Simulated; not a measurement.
**Ir₂P: strain energy, fitted**

Ir₂P, Fm-3m, a = 5.586 Å. The structure is a COD entry; whether it is the stable form wasn't checked. The program: PBE, PAW, 420 eV, Γ-centred 10×10×6 mesh on 6 atoms, Gaussian smearing 0.10 eV; no spin polarisation. Series: shear of c along a, cell held, atoms relaxed; x is the strain in per cent (engineering shear). The axes a, b, c are those of the computed cell (3.950, 3.950, 5.586 Å), along [1 1 0], [-1 1 0], [0 0 1] of the cell named above. y is the free energy over the unstrained cell, V0 = 14.525 Å³/atom. Symmetry makes y even in x.

```tsv
x (%)	y (meV/atom)
0.0	0.00
1.5	0.43
3.0	1.72
4.5	3.88
6.0	7.00
9.0	?
```

Task: Fit y = c2 x² + c4 x⁴ to the other rows, turn c2 into a modulus, and predict the missing energy.

Result: Least squares on the rows shown. y = 0.18883 x² + 0.00015474 x⁴. In eV per unit strain² c2 is 1.888; this is the shear stiffness (E = ½ C V0 γ²): 2 × 1.888 × 160.2 / (14.525) = 42 GPa. At x = 9.0 the fit asked for gives 16.31 meV/atom. The run gave 16.62 meV/atom, so the fit is 0.31 meV/atom too low, 1.9 % of the span of the series, against an rms of 0.006 meV/atom on the fitted rows. The row lies outside the fitted range. With a term in x⁶ added, a fit to the same known rows predicts 17.50 meV/atom, which misses by about as much or more on the other side: the known rows don't fix the higher terms.

Spin–orbit coupling is left out, which can shift energies with elements as heavy as these.

Wall time of the runs with 6 atoms in the input, where recorded: PBE single point, 19 s; PBE relaxation (5 runs), 2.6 to 3.7 min each. They ran on one thread (processor not recorded). The times give a sense of scale, and aren't a controlled comparison. The program was a development build.
